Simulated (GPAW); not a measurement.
# Co3W (Pm-3m) in GPAW: a series of runs, part 2 of 2

GPAW 26.7.0. Earlier steps stand in the parts before.

## Step 4: Relaxation of cell and atoms, PBEsol+D3(BJ), collinear spin, ferromagnetic start

Input file run.py:

```python
from ase import Atoms
from ase.calculators.mixing import SumCalculator
from ase.filters import FrechetCellFilter
from ase.io import write
from ase.optimize import BFGS
from dftd3.ase import DFTD3
from gpaw import GPAW, PW, setup_paths

setup_paths.insert(0, '.')

atoms = Atoms(['W', 'Co', 'Co', 'Co'],
              cell=[[3.5668730067, 0.0, 0.0],
                    [0.0, 3.5668730067, 0.0],
                    [0.0, 0.0, 3.5668730067]],
              scaled_positions=[[0.0, 0.0, 0.0],
                                [0.0, 0.5, 0.5],
                                [0.5, 0.0, 0.5],
                                [0.5, 0.5, 0.0]],
              pbc=True)
atoms.set_initial_magnetic_moments([0.0, 2.0, 2.0, 2.0])

calc = GPAW(mode=PW(600),
            xc='PBEsol',
            kpts={'size': (6, 6, 6), 'gamma': True},
            occupations={'name': 'fermi-dirac', 'width': 0.05},
            nbands=40,
            convergence={'density': 1e-05, 'forces': 0.0001},
            maxiter=150,
            txt='gpaw.txt')
atoms.calc = SumCalculator([calc, DFTD3(method='pbesol', damping='d3bj')])
opt = BFGS(FrechetCellFilter(atoms), trajectory='relax.traj', logfile='-')
done = opt.run(fmax=0.02, steps=60)
calc.write('gs.gpw')
write('result.traj', atoms)
print('Converged:', done)
print('Cell:', atoms.cell.cellpar().round(4))
print('Volume:', round(atoms.get_volume(), 4))
print(atoms.get_scaled_positions().round(5))
```

On the command line:

```
> gpaw-setup -f PBEsol Co W
> OMP_NUM_THREADS=1 python run.py
```

It took 3.4 min on 1 thread of Arm Neoverse V2, shared host; peak memory 0.34 GiB.

It converged, with:

* Free energy: -41.7603 eV
* Relaxed volume: 10.94 Å³/atom
* Relaxed cell: a = 3.524 Å, b = 3.524 Å, c = 3.524 Å, α = 90.00°, β = 90.00°, γ = 90.00°
* Space group after relaxing (to 0.05 Å): Pm-3m (No. 221)
* Energy gained by relaxing: 11.3 meV/atom
* Ionic steps: 4
* Pressure after relaxing: 0.0 GPa
* Band gap on the k mesh: none (metal or under the smearing width)
* Net moment: 0.36 μB per cell
* Site moments: W -0.04; Co +0.14 μB
* Dispersion energy per atom: -0.520 eV

The path:
```csv
step,energy change (eV),largest force (eV/Å),pressure (GPa),volume (Å³)
1,0.0000,0.0000,-11.00,45.38
2,-0.0200,0.0000,-8.65,45.00
3,-0.0445,0.0000,0.52,43.69
4,-0.0451,0.0000,-0.02,43.76
```

Final structure:
```
W Co
1.0
     3.52401    0.00000    0.00000
     0.00000    3.52401    0.00000
     0.00000    0.00000    3.52401
W Co
1 3
Cartesian
  0.0000 0.0000 0.0000
  0.0000 1.7620 1.7620
  1.7620 0.0000 1.7620
  1.7620 1.7620 0.0000
```

Levels at points of the mesh, in eV from the Fermi level:
Spin up:
```tsv
k point	band 18	band 19	band 20	band 21	band 22	band 23	band 24	band 25
(0.00, 0.00, 0.00)	0.27	0.27	0.27	1.98	1.98	2.74	2.74	2.74
(0.50, 0.00, 0.00)	-1.20	-1.15	-0.35	-0.06	-0.06	0.27	1.07	1.26
(0.50, 0.50, 0.00)	-1.32	-1.32	-1.09	-0.86	0.63	0.63	1.07	1.78
(0.50, 0.50, 0.50)	0.01	0.01	0.01	0.14	0.14	0.14	1.64	1.64
```
Spin down:
```tsv
k point	band 18	band 19	band 20	band 21	band 22	band 23
(0.00, 0.00, 0.00)	0.49	0.49	0.49	2.06	2.06	2.74
(0.50, 0.00, 0.00)	-1.05	-1.02	-0.24	0.03	0.03	0.49
(0.50, 0.50, 0.00)	-1.22	-1.22	-0.99	-0.65	0.71	0.71
(0.50, 0.50, 0.50)	0.13	0.13	0.13	0.20	0.20	0.20
```

Caveat: each step starts from the last one's moments, so a moment once lost doesn't come back; the real-space grid changes only in steps as the cell moves; pairwise dispersion overbinds metals, which lowers pressure and volume. Spin-orbit coupling is left out, which matters for the levels of W.

## Step 5: Relaxation of cell and atoms, PBEsol+D3(BJ)+ATM, collinear spin, ferromagnetic start

Edit run.py of step 4 so:

```diff
@@ -29,3 +29,3 @@
             txt='gpaw.txt')
-atoms.calc = SumCalculator([calc, DFTD3(method='pbesol', damping='d3bj')])
+atoms.calc = SumCalculator([calc, DFTD3(damping='d3bj', params_tweaks=dict(method='pbesol', atm=True))])
 opt = BFGS(FrechetCellFilter(atoms), trajectory='relax.traj', logfile='-')
```

On the command line:

```
> gpaw-setup -f PBEsol Co W
> OMP_NUM_THREADS=1 python run.py
```

Wall time 3.4 min (1 thread of Arm Neoverse V2, shared host); peak memory 0.34 GiB.

Results (log left out):

| Property | Result |
| --- | --- |
| Free energy | -41.5215 eV |
| Relaxed volume | 11.00 Å³/atom |
| Relaxed cell | a = 3.530 Å, b = 3.530 Å, c = 3.530 Å, α = 90.00°, β = 90.00°, γ = 90.00° |
| Space group after relaxing (to 0.05 Å) | Pm-3m (No. 221) |
| Energy gained by relaxing | 7.8 meV/atom |
| Ionic steps | 4 |
| Pressure after relaxing | 0.0 GPa |
| Band gap on the k mesh | none (metal or under the smearing width) |
| Net moment | 0.37 μB per cell |
| Site moments | W -0.04; Co +0.15 μB |
| Dispersion energy per atom | -0.458 eV |

Step by step:
```tsv
step	energy change (eV)	largest force (eV/Å)	pressure (GPa)	volume (Å³)
1	0.0000	0.0000	-9.43	45.38
2	-0.0147	0.0000	-7.37	45.06
3	-0.0308	0.0000	0.30	43.95
4	-0.0312	0.0000	-0.01	43.99
```

Final structure:
```cif
data_structure
_symmetry_space_group_name_H-M 'P 1'
_symmetry_Int_Tables_number 1
_cell_length_a 3.5302
_cell_length_b 3.5302
_cell_length_c 3.5302
_cell_angle_alpha 90.000
_cell_angle_beta 90.000
_cell_angle_gamma 90.000
_cell_volume 43.99
loop_
_atom_site_label
_atom_site_type_symbol
_atom_site_fract_x
_atom_site_fract_y
_atom_site_fract_z
_atom_site_occupancy
W1 W 0.00000 0.00000 0.00000 1
Co1 Co 0.00000 0.50000 0.50000 1
Co2 Co 0.50000 0.00000 0.50000 1
Co3 Co 0.50000 0.50000 0.00000 1
```

Levels at points of the mesh, in eV from the Fermi level:
Spin up:
```
           k point  band 18  band 19  band 20  band 21  band 22  band 23  band 24  band 25
(0.00, 0.00, 0.00)     0.26     0.26     0.26     1.97     1.97     2.73     2.73     2.73
(0.50, 0.00, 0.00)    -1.19    -1.14    -0.35    -0.06    -0.06     0.27     1.07     1.26
(0.50, 0.50, 0.00)    -1.31    -1.31    -1.09    -0.85     0.62     0.62     1.07     1.76
(0.50, 0.50, 0.50)     0.01     0.01     0.01     0.14     0.14     0.14     1.62     1.62
```
Spin down:
```
           k point  band 16  band 17  band 18  band 19  band 20  band 21  band 22  band 23  band 24  band 25
(0.00, 0.00, 0.00)    -0.46     0.09     0.49     0.49     0.49     2.04     2.04     2.72     2.72     2.72
(0.50, 0.00, 0.00)    -1.21    -1.04    -1.04    -1.01    -0.24     0.04     0.04     0.49     1.16     1.23
(0.50, 0.50, 0.00)    -2.47    -1.39    -1.20    -1.20    -0.98    -0.64     0.71     0.71     1.03     1.91
(0.50, 0.50, 0.50)    -1.91    -0.72     0.13     0.13     0.13     0.21     0.21     0.21     1.75     1.75
```

Caveat: each step starts from the last one's moments, so a moment once lost doesn't come back; the real-space grid changes only in steps as the cell moves; pairwise dispersion overbinds metals, which lowers pressure and volume.

## Step 6: Relaxation of cell and atoms, PBEsol+D4, collinear spin, ferromagnetic start

Edit run.py of step 5 so:

```diff
@@ -5,3 +5,3 @@
 from ase.optimize import BFGS
-from dftd3.ase import DFTD3
+from dftd4.ase import DFTD4
 from gpaw import GPAW, PW, setup_paths
@@ -29,3 +29,3 @@
             txt='gpaw.txt')
-atoms.calc = SumCalculator([calc, DFTD3(damping='d3bj', params_tweaks=dict(method='pbesol', atm=True))])
+atoms.calc = SumCalculator([calc, DFTD4(method='pbesol')])
 opt = BFGS(FrechetCellFilter(atoms), trajectory='relax.traj', logfile='-')
```

Potentials or basis: PAW data sets generated in the run's folder for this functional, pw.

On the command line:

```
> gpaw-setup -f PBEsol Co W
> OMP_NUM_THREADS=1 python run.py
```

gpaw.txt:

```text
__  _  _
 | _ |_)|_||  |
 |__||  | ||/\| - 26.7.0

Input parameters:
  mode=PW(ecut=600.0),
  convergence={'density': 1e-05, 'forces': 0.0001},
  kpts=MonkhorstPack(size=(6, 6, 6), gamma=True),
  maxiter=150,
  nbands=40,
  occupations=Occupations(name='fermi-dirac', width=0.05),
  xc=XC(name='PBEsol')

Diagonalizing LCAO Hamiltonian
Converting LCAO to pw mode
   .--------.
  /|        |
 * |        |
 |Co        |
 | .-Co-----.
 |/    Co  /
 W--------*

Atoms  # Å, Bohr magnetons
|   | symbol |        x |        y |        z |    initial magnetic moments |
|---|--------|----------|----------|----------|-----------------------------|
| 0 |      W | 0.000000 | 0.000000 | 0.000000 | ( 0.0000,  0.0000,  0.0000) |
| 1 |     Co | 0.000000 | 1.783437 | 1.783437 | ( 0.0000,  0.0000,  2.0000) |
| 2 |     Co | 1.783437 | 0.000000 | 1.783437 | ( 0.0000,  0.0000,  2.0000) |
| 3 |     Co | 1.783437 | 1.783437 | 0.000000 | ( 0.0000,  0.0000,  2.0000) |

Unit cell  # Å
| periodic |        x |        y |        z |  lengths |    angles |
|----------|----------|----------|----------|----------|-----------|
|      yes | 3.566873 | 0.000000 | 0.000000 | 3.566873 | 90.000000 |
|      yes | 0.000000 | 3.566873 | 0.000000 | 3.566873 | 90.000000 |
|      yes | 0.000000 | 0.000000 | 3.566873 | 3.566873 | 90.000000 |

Number of symmetries: 48
Symmetry operations  # r_c * U_cc + t_c -> r_c
|    | kind |            matrix            |
|----|------|------------------------------|
[... 562 lines left out ...]
|        x |        y |       z |
|----------|----------|---------|
|  0.00000 |  0.00000 | 0.00000 |  # W    0
|  0.00000 | -0.00000 | 0.00000 |  # Co   1
| -0.00000 |  0.00000 | 0.00000 |  # Co   2
| -0.00000 | -0.00000 | 0.00000 |  # Co   3

Interpolating wave functions to new cell

        Co
            Co
             Co
       W

Atoms  # Å, Bohr magnetons
|   | symbol |         x |        y |        z |    initial magnetic moments |
|---|--------|-----------|----------|----------|-----------------------------|
| 0 |      W | -0.000000 | 0.000000 | 0.000000 | ( 0.0000,  0.0000, -0.0577) |
| 1 |     Co | -0.000000 | 1.768136 | 1.768136 | ( 0.0000,  0.0000,  0.1850) |
| 2 |     Co |  1.768136 | 0.000000 | 1.768136 | ( 0.0000,  0.0000,  0.1850) |
| 3 |     Co |  1.768136 | 1.768136 | 0.000000 | ( 0.0000,  0.0000,  0.1850) |

Unit cell  # Å
| periodic |         x |         y |        z |  lengths |    angles |
|----------|-----------|-----------|----------|----------|-----------|
|      yes |  3.536271 | -0.000000 | 0.000000 | 3.536271 | 90.000000 |
|      yes | -0.000000 |  3.536271 | 0.000000 | 3.536271 | 90.000000 |
|      yes |  0.000000 |  0.000000 | 3.536271 | 3.536271 | 90.000000 |

Number of symmetries: 48
Symmetry operations  # r_c * U_cc + t_c -> r_c
|    | kind |            matrix            |
|----|------|------------------------------|
|  0 |  E   |  1, 0, 0,  0, 1, 0,  0, 0, 1 |
|  1 |  σ   |  1, 0, 0,  0, 1, 0,  0, 0,-1 |
|  2 |  σ   |  1, 0, 0,  0, 0, 1,  0, 1, 0 |
|  3 |  C4  |  1, 0, 0,  0, 0, 1,  0,-1, 0 |
|  4 |  C4  |  1, 0, 0,  0, 0,-1,  0, 1, 0 |
|  5 |  σ   |  1, 0, 0,  0, 0,-1,  0,-1, 0 |
|  6 |  σ   |  1, 0, 0,  0,-1, 0,  0, 0, 1 |
|  7 |  C2  |  1, 0, 0,  0,-1, 0,  0, 0,-1 |
|  8 |  σ   |  0, 1, 0,  1, 0, 0,  0, 0, 1 |
[... 243 lines left out ...]
No gap
No difference between direct/indirect transitions

Stress tensor  # eV/Ang^3
|         x |         y |         z |
|-----------|-----------|-----------|
| -0.025814 |  0.000000 |  0.000000 |
|  0.000000 | -0.025814 |  0.000000 |
|  0.000000 |  0.000000 | -0.025814 |

Forces  # eV/Ang
|        x |        y |        z |
|----------|----------|----------|
|  0.00000 |  0.00000 |  0.00000 |  # W    0
| -0.00000 | -0.00000 |  0.00000 |  # Co   1
| -0.00000 | -0.00000 |  0.00000 |  # Co   2
|  0.00000 |  0.00000 | -0.00000 |  # Co   3

# Writing to gs.gpw (mode='')
```

Run time: 2.9 min. Hardware: 1 thread of Arm Neoverse V2, shared host; peak memory 0.29 GiB.

Results:

* Free energy: -40.9262 eV
* Relaxed volume: 11.06 Å³/atom
* Relaxed cell: a = 3.536 Å, b = 3.536 Å, c = 3.536 Å, α = 90.00°, β = 90.00°, γ = 90.00°
* Space group after relaxing (to 0.05 Å): Pm-3m (No. 221)
* Energy gained by relaxing: 4.6 meV/atom
* Ionic steps: 3
* Pressure after relaxing: 0.2 GPa
* Band gap on the k mesh: none (metal or under the smearing width)
* Net moment: 0.39 μB per cell
* Site moments: W -0.05; Co +0.16 μB
* Dispersion energy per atom: -0.307 eV

Step by step:
| step | energy change (eV) | largest force (eV/Å) | pressure (GPa) | volume (Å³) |
| --- | --- | --- | --- | --- |
| 1 | 0.0000 | 0.0000 | -7.60 | 45.38 |
| 2 | -0.0090 | 0.0000 | -5.94 | 45.12 |
| 3 | -0.0183 | 0.0000 | 0.22 | 44.22 |

Final structure:
```
CELL_PARAMETERS angstrom
3.53627 0.00000 0.00000
0.00000 3.53627 0.00000
0.00000 0.00000 3.53627
ATOMIC_POSITIONS crystal
W 0.00000 0.00000 0.00000
Co 0.00000 0.50000 0.50000
Co 0.50000 0.00000 0.50000
Co 0.50000 0.50000 0.00000
```

Levels at points of the mesh, in eV from the Fermi level:
Spin up:
```
           k point  band 18  band 19  band 20  band 21  band 22  band 23  band 24  band 25
(0.00, 0.00, 0.00)     0.26     0.26     0.26     1.95     1.95     2.71     2.71     2.71
(0.50, 0.00, 0.00)    -1.19    -1.13    -0.35    -0.06    -0.06     0.26     1.06     1.25
(0.50, 0.50, 0.00)    -1.30    -1.30    -1.08    -0.85     0.62     0.62     1.06     1.74
(0.50, 0.50, 0.50)     0.00     0.00     0.00     0.13     0.13     0.13     1.61     1.61
```
Spin down:
```tsv
k point	band 18	band 19	band 20	band 21	band 22	band 23
(0.00, 0.00, 0.00)	0.49	0.49	0.49	2.03	2.03	2.71
(0.50, 0.00, 0.00)	-1.03	-0.99	-0.23	0.04	0.04	0.50
(0.50, 0.50, 0.00)	-1.19	-1.19	-0.96	-0.63	0.71	0.71
(0.50, 0.50, 0.50)	0.12	0.12	0.12	0.21	0.21	0.21
```

Caveat: each step starts from the last one's moments, so a moment once lost doesn't come back; the real-space grid changes only in steps as the cell moves; pairwise dispersion overbinds metals, which lowers pressure and volume. The run has no spin-orbit coupling, so splittings on W are missing.

## Step 7: Overview

| level | gap on the mesh (eV) | pressure (GPa) | moment (μB) | relaxed volume (Å³/atom) |
| --- | --- | --- | --- | --- |
| PBEsol | none | 0.1 | 0.43 | 11.20 |
| PBEsol+D3 | none | 0.0 | 0.37 | 10.97 |
| PBEsol+D3(BJ) | none | 0.0 | 0.36 | 10.94 |
| PBEsol+D3(BJ)+ATM | none | 0.0 | 0.37 | 11.00 |
| PBEsol+D4 | none | 0.2 | 0.39 | 11.06 |

Alike in all rows: task relaxation of cell and atoms; potentials or basis PAW data sets generated in the run's folder for this functional, pw; spin collinear, ferromagnetic start; cell relaxed; k mesh 6 × 6 × 6; cutoff (eV) 600; smearing fermi-dirac 0.05 eV.

Caveats: each step starts from the last one's moments, so a moment once lost doesn't come back; the real-space grid changes only in steps as the cell moves; pairwise dispersion overbinds metals, which lowers pressure and volume (some runs).

Absolute energies hang on the potentials; compare differences alone.
